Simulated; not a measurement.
**Property card for MnRh**

These are results of an electronic-structure code, DFT PBE, scalar-relativistic, plane waves, PAW, not measurements.

Cutoff 420 eV; k points 14×14×14 on the computed 2-atom cell (Γ-centred); Gaussian smearing, width 0.10 eV; collinear spin from starting moments 3.81 0.6 μB.

The structure is relaxed at this level of theory with its symmetry kept. Whether it is the stable form of this composition wasn't checked.

```xyz
2
Lattice="3.0326 0.0000 0.0000 0.0000 3.0326 0.0000 0.0000 0.0000 3.0326" Properties=species:S:1:pos:R:3 pbc="T T T"
Mn    0.0000    0.0000    0.0000
Rh    1.5163    1.5163    1.5163
```

| Item | Value |
| --- | --- |
| Space group | Pm-3m (No. 221) |
| Volume per atom | 94.1 bohr³ |
| Formation energy from the elements' standard states (uncorrected) | -0.150 eV/atom |
| Kohn–Sham band gap | none (metal) |
| Density of states at the Fermi level | 1.50 states/eV per cell |
| Löwdin character within 0.5 eV of the Fermi level | Rh 4d 52 %, Mn 3d 36 %, unprojected 4 % |
| Bulk modulus | 182 GPa |
| Its pressure derivative | 4.8 |
| Bader charges (e) | Mn (1 in the cell) 0.72, Rh (1 in the cell) -0.72 |
| Total moment | 4.10 μB per cell |
| Site moments (μB; atoms counted from 1 over the whole cell) | Mn (atom 1) 3.46, Rh (atom 2) 0.54 |

Only this magnetic start was tried.

Run times: 11 of the runs behind this took 2.7 to 96 s of wall time each (median 11 s), on 1 to 10 threads of Intel Xeon Platinum 8259CL (Skylake/Cascade Lake), where recorded. For example: PBE single point (7 runs), 9.5 to 12 s each on one thread; PBE cell relaxation, 43 s on one thread. The times give a sense of scale, and aren't a controlled comparison. Some hosts were shared, and the program was a development build.
